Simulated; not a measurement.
Bulk crystal (LiHg) after relaxation:

```
Li Hg
1.0
     3.33844    0.00000    0.00000
     0.00000    3.33844    0.00000
     0.00000    0.00000    3.33844
Li Hg
1 1
Direct
  0.00000 0.00000 0.00000
  0.50000 0.50000 0.50000
```

Miller indices refer to the conventional cell of Pm-3m (No. 221), a = 3.338 Å, b = 3.338 Å, c = 3.338 Å, α = 90.00°, β = 90.00°, γ = 90.00°.

The (110) slab of 5 planes, 9.4 Å thick with 15 Å of vacuum as cut; outer planes LiHg (top) and LiHg (bottom).

Theory: DFT PBE, scalar-relativistic, plane waves, PAW. Plane waves to 420 eV, a k mesh through Γ of 10×8×1 on the computed 10-atom cell and Gaussian smearing (0.10 eV); no spin polarisation. A dipole correction removes the field between periodic images along c.

With the atoms at the bulk's places:

```
Surface energy (mean of both faces) : 0.51 J/m²
Work function                       : 3.71 eV
```

Q: What changes when all atoms relax?

A: The energy falls by 0.003 J/m² a face, and the largest move is 0.06 Å.

| Item | Value |
| --- | --- |
| Surface energy (mean of both faces) | 0.51 J/m² |
| Work function | 3.70 eV |

```
plane (bottom to top)  atoms  spacing to next, bulk (Å)  relaxed (Å)  change (%)  rumpling (Å)
                    1   LiHg                      2.361        2.387        +1.1         0.047
                    2   LiHg                      2.361        2.348        -0.5         0.100
                    3   LiHg                      2.361        2.348        -0.5         0.000
                    4   LiHg                      2.361        2.387        +1.1         0.100
                    5   LiHg                                                             0.047
```

Slabs this thin can still miss converged surface energies by a few hundredths of a J/m² and work functions by about a tenth of an eV.

Spin-orbit coupling is left out, which matters for the bands of heavy elements.

Worked out: the slab's 10 atoms lie 1.003 eV above the same atoms in the bulk. Shared over two faces of 15.76 Å² this is 31.8 meV/Å², and 1 eV/Å² is 16.02 J/m², which gives 0.51 J/m². The cut crosses 4 bonds a cell (neighbours within 10 % of the shortest distances), so each costs 0.25 eV on this count. The top plane, flat in the bulk, buckles with Li 0.05 Å above Hg.

Wall-clock times, where recorded: PBE cell relaxation (2 atoms), 5.5 s; PBE single point (2 runs, 2 to 10 atoms), 3.8 to 40 s each; PBE relaxation (10 atoms), 89 s. They ran on 2 threads of Arm Neoverse V2. Launch command: `dft run input.yaml --threads 2 --pin off --max-ram 5632MiB --backend cpu --events-out ev --progress --plain --runs-dir out`. This isn't a like-for-like benchmark. The hosts were shared, and the program was a development build.
